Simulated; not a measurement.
LiTaO3:

```
Ta O Li
1.0
     2.57700    1.48783    4.59433
    -2.57700    1.48783    4.59433
     0.00000   -2.97566    4.59433
Ta O Li
2 6 2
Direct
  0.49910 0.49910 0.49910
  0.99910 0.99910 0.99910
  0.13630 0.77357 0.38073
  0.77357 0.38073 0.13630
  0.38073 0.13630 0.77357
  0.88073 0.27357 0.63630
  0.63630 0.88073 0.27357
  0.27357 0.63630 0.88073
  0.21920 0.21920 0.21920
  0.71920 0.71920 0.71920
```

Base run:

* Program: an electronic-structure code
* Functional: PBE
* Potentials or basis: built-in PAW
* Cutoff: 420 eV (not typed: the program's choice for these potentials)
* k mesh: 5 × 5 × 5
* Occupations: fermi-dirac, width 0.05 eV
* Spin: no spin polarisation
* Hubbard terms: Ta d U = 2 eV

Its results: band gap on the k mesh 4.14 eV, indirect (least direct gap 4.15 eV); pressure 6.1 GPa; largest force 0.312 eV/Å.

Task: The run is repeated on the same cell with these changes: hubbard terms from Ta d U = 2 eV to none; hubbard projectors from ortho-atomic (the default) to none. What comes out?

Result: Band gap on the k mesh 3.91 eV, indirect (least direct gap 3.93 eV); pressure 5.2 GPa; largest force 0.216 eV/Å.

The U term pushes filled and empty states of the shell apart.

Caveats: odd divisions of the mesh miss points on the zone boundary, where band edges often lie, so the gap on the mesh can be too wide; spin-orbit coupling is left out, which moves the levels of the heavy elements.

A k mesh can miss the band edges.

Of two timed runs behind this (inputs of 10 atoms), the shorter took 12 s of wall time and the longer 14 s, on 4 threads of Arm Neoverse V1. Launch command: `dft run input.yaml --threads 4 --pin off --max-ram 11264MiB --backend cpu --events-out ev --progress --plain --runs-dir out`. The hosts were shared with other jobs. The program was a development build.
